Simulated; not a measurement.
**Two runs on Ti**

Structure from Materials Project entry mp-73 (possibly hypothetical), not relaxed further.

First run: DFT, r2SCAN, PAW with the program's default frozen-core files, scalar-relativistic.

Command: `dft run input.yaml --threads 1 --pin off --max-ram 2048MiB --backend cpu --events-out ev --progress --plain --runs-dir out` The run took 3.4 s on 1 thread of Arm Neoverse V2, with other jobs on the host.

```yaml
crystal:
  lattice:
    - [-1.6258179727, 1.6258179727, 1.6258179727]
    - [1.6258179727, -1.6258179727, 1.6258179727]
    - [1.6258179727, 1.6258179727, -1.6258179727]
  atoms:
    - { symbol: Ti, position: [0.0, 0.0, 0.0] }
kpoints:
  mp_grid: { grid: [18, 18, 18] }
scf:
  occupations: { method: fermi_dirac, width: 0.05 }
hamiltonian:
  xc: r2scan
  pseudopotentials: { kind: paw }
output:
  forces: true
  stress: true
  eigenvalues: true
  efg: { contact_densities: true }
basis:
  ecutwfc: 350
```

Result: converged; pressure -0.03 GPa; no gap on the k mesh; 6 SCF iterations.

The input is then changed:

```diff
@@ -7,5 +7,5 @@
     - { symbol: Ti, position: [0.0, 0.0, 0.0] }
 kpoints:
-  mp_grid: { grid: [18, 18, 18] }
+  mp_grid: { grid: [6, 6, 6] }
 scf:
   occupations: { method: fermi_dirac, width: 0.05 }
```

**Question.** Predict the outcome of the changed run.

**Answer.** It converged; energy at zero smearing +17.8 meV/atom from the first run; pressure 0.45 GPa; no gap on the k mesh; 6 SCF iterations.

The results part of its log:

```
SCF 1 converged in 6 iterations: F = -2504.219981 eV  dr2 = 2.33e-9
  greatest PAW one-centre occupation: 1.001 electrons in one spin orbital (limit 2), on the Ti atom at site 0 (counted from 0), in its partial waves of l = 1
SCF converged after 6 iterations
Free energy (F): -2504.219981 eV
Harris-Foulkes:  -2504.219981 eV  (|F-HF|=9.40e-10)
Internal energy: -2504.196020 eV  (E = F + TS)
E sigma→0 (E₀):  -2504.208001 eV
Entropy (-TS):   -0.023961 eV (-23.961 meV/atom)
Fermi energy:    13.308200 eV
--- Per-component energies (eV) ---
  E_band       = -168.386732
  E_kinetic    = 272.750217
  E_local      = -803.611541  (includes V_loc(G=0)·N_el)
  E_nonlocal   = 7.549239
  E_hartree    = 329.446307
  E_xc         = -92.823428
  E_vxc        = -132.690396  (∫ρ·V_xc dr)
  E_paw        = -1056.895073  (= ΣΔE_a)
  E_vpaw       = -180.410718  (= ΣTr[D̂ρ^β])
  E_aug_tail   = 0.000506  (compensation charges beyond the density's cutoff)
  E_vtau       = 9.134390  (kinetic-family band-sum trace: ∫τ·v_τ [+ j·A + Jᵃ·Aᵃ] dr)
  E_ewald      = -1160.358789
  E_core_change = -0.253457  (= ΣΔE_core)
  E_smearing   = -0.023961  (= −TS)
  E_closure    = 0.000000  (closes the sum)
  Σ components = -2504.219981   (vs F -2504.219981, Δ=0.00e0)
--- Forces (eV/Å), atoms counted from 1 ---
  atom   1  Ti    -0.00000000    -0.00000000    -0.00000000
  max |Σ_I F_I| component: 4.31e-32 eV/Å
--- Stress (GPa, compression-positive) ---
        0.454366      -0.000000       0.000000
       -0.000000       0.454366       0.000000
       -0.000000       0.000000       0.454366
  P = ⅓ Tr σ = 0.4544 GPa (4.544 kbar)
--- PAW observables at the nuclei: V_zz in 10²¹ V/m², potentials from the cell's mean, atoms counted from 1 ---
  atom   1  Ti V_zz =    -0.000000   η = 0.0000   by run symmetry: forbidden
            electrostatic potential = -2530.652514 V   contact ρ = 56727.693175 e/Å³
--- Band table (eV; the first three rows and the last of 16) ---
  k-point 0: bands = ["-45.6510", "-20.4304", "-20.4304", "-20.4304", "6.9069", "14.4301", "14.4301", "14.4301", "16.2062", "16.2062"]
  k-point 1: bands = ["-45.6157", "-20.6154", "-20.4861", "-20.4316", "7.8660", "14.0132", "14.1796", "15.1184", "15.8936", "16.2433"]
  k-point 2: bands = ["-45.5449", "-20.9726", "-20.5965", "-20.4348", "9.9436", "13.2733", "13.5821", "16.0813", "16.4209", "16.7593"]
  k-point 15: bands = ["-45.4115", "-20.9135", "-20.9135", "-20.9135", "10.9708", "10.9708", "17.4387", "17.4387", "17.4387", "22.1663"]
```
